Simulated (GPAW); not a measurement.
AlCo3:

```
Co Al
1.0
     3.57495    0.00000    0.00000
     0.00000    3.57495    0.00000
     0.00000    0.00000    3.57495
Co Al
3 1
Direct
  0.00000 0.50000 0.50000
  0.50000 0.00000 0.50000
  0.50000 0.50000 0.00000
  0.00000 0.00000 0.00000
```

The cell comes from a database or a generator and needn't be the stable form of this composition.

Base run:

```yaml
Program: GPAW 26.7.0
Functional: PBEsol
Potentials_or_basis: PAW data sets generated in the run's folder for this functional
Cutoff: 600 eV
Basis: pw
k_mesh: 8 × 8 × 8
Occupations: fermi-dirac, width 0.05 eV
Spin: collinear spin, ferromagnetic start
Starting_moments: "[2.0, 2.0, 2.0, 0.0] μB"
Hubbard_terms: Co d U = 1 eV
```

Its results: pressure -5.1 GPa; net moment 4.14 μB per cell; site moments Co +1.44; Al -0.06 μB.

Problem. After a change of settings the same cell gave: pressure 32.3 GPa; net moment 5.92 μB per cell; site moments Co +1.94; Al -0.05 μB. Which change was it?
A. hubbard terms from Co d U = 1 eV to Co d U = 4 eV
B. hubbard terms from Co d U = 1 eV to none
C. hubbard terms from Co d U = 1 eV to Co d U = 8 eV

Solution. C.

Caveats: the U is typed as a test and isn't derived for this compound; the pressure on the cell as given is tens of GPa (some runs).

Not every run made on this cell is shown here.

Wall-clock times with 4 atoms in the input: PBEsol band structure, 3.9 min; PBEsol+U band structure (6 runs), 4.2 to 5.4 min each. They ran on one thread of Arm Neoverse V2. The times give a sense of scale, and aren't a controlled comparison. The hosts were shared with other jobs, which can slow a run.
